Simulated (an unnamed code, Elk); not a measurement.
Band structure of Li

```xyz
1
Lattice="-1.7500 1.7500 1.7500 1.7500 -1.7500 1.7500 1.7500 1.7500 -1.7500" Properties=species:S:1:pos:R:3 pbc="T T T"
Li    0.0000    0.0000    0.0000
```

The cell is a measured one (Crystallography Open Database entry 9011628); the temperature and pressure of the measurement aren't taken into account, and nothing was relaxed.

Level of theory: Elk 11.2.3 with local patches, DFT, PBE, all-electron APW+lo, Dirac cores, scalar-relativistic bands.

Sampling and basis: a Γ-centred 12×12×12 k mesh, Fermi–Dirac smearing of 0.0272 eV, R·Kmax = 8 on the mean sphere radius, lmax = 10, no spin polarisation; the unnamed code's LAPW agrees with Elk's plain run of this crystal in finding no gap (where the two part, Elk's levels and gaps are left out).

Points in fractions of the reciprocal vectors of this cell: Γ (0, 0, 0), H (0.5, -0.5, 0.5), N (0, 0, 0.5), P (0.25, 0.25, 0.25). The path joins them by straight lines in the order Γ–H–N–Γ–P–H–P–N; legs that retrace an earlier one aren't tabulated. Energies are in eV from the Fermi level.

Task: Is there a gap?

Result: none: with an odd electron count and no spin polarisation the bands can't all be full, a metal in this set-up (spin order or a larger cell could open a gap).

Task: List the levels between -14 and 8 eV at the symmetry points.

Result: 
Γ: -3.50
H: 5.33 (×3), 7.53 (×2)
N: 0.26, 3.06
P: 3.28 (×3), 7.94

Wall times: unnamed code, 4.6 s, on one thread (processor not recorded). The unnamed code was a development build.
